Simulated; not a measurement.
Crystal: LuH2.

```
Lu H
1.0
     0.00000    2.51650    2.51650
     2.51650    0.00000    2.51650
     2.51650    2.51650    0.00000
Lu H
1 2
Direct
  0.00000 0.00000 0.00000
  0.75000 0.75000 0.75000
  0.25000 0.25000 0.25000
```

Base run:

- Program: an electronic-structure code
- Functional: r2SCAN
- Potentials or basis: built-in PAW
- Cutoff: 500 eV (not typed: the program's choice for these potentials)
- k mesh: 9 × 9 × 9
- Occupations: fermi-dirac, width 0.05 eV
- Spin: no spin polarisation

Its results: band gap on the k mesh none (metal or under the smearing width); pressure -2.2 GPa.

Question: After a change of settings the same cell gave: band gap on the k mesh none (metal or under the smearing width); pressure -2.6 GPa. Which change was it?
A. functional from r2SCAN to revPBE; cutoff from 500 eV (not typed: the program's choice for these potentials) to 420 eV (not typed: the program's choice for these potentials)
B. functional from r2SCAN to BLYP; cutoff from 500 eV (not typed: the program's choice for these potentials) to 420 eV (not typed: the program's choice for these potentials)
C. k mesh from 9 × 9 × 9 to 7 × 7 × 7; spin from no spin polarisation to spin-orbit coupling, no magnetisation; potential files from those of the base run to others of the same set

Answer: C.

Caveats: the PAW data sets come from PBE, with cores solved anew for the run's functional, which leaves a small shift of forces and pressure; spin-orbit coupling is left out, which moves the levels of the heavy elements (some runs).

Runs at the PBE level aren't shown here.

Wall-clock times with 3 atoms in the input: BLYP band structure, 0.82 s; revPBE band structure, 1 s; r2SCAN band structure, 1.3 s; r2SCAN band structure with spin-orbit coupling, 8.6 s. They ran on 2 threads of AMD EPYC 9R45 (Zen 5). Launch command: `dft run input.yaml --threads 2 --pin off --max-ram 5632MiB --backend cpu --events-out ev --progress --plain --runs-dir out`. The times give a sense of scale, and aren't a controlled comparison. The hosts were shared with other jobs. The program was a development build.
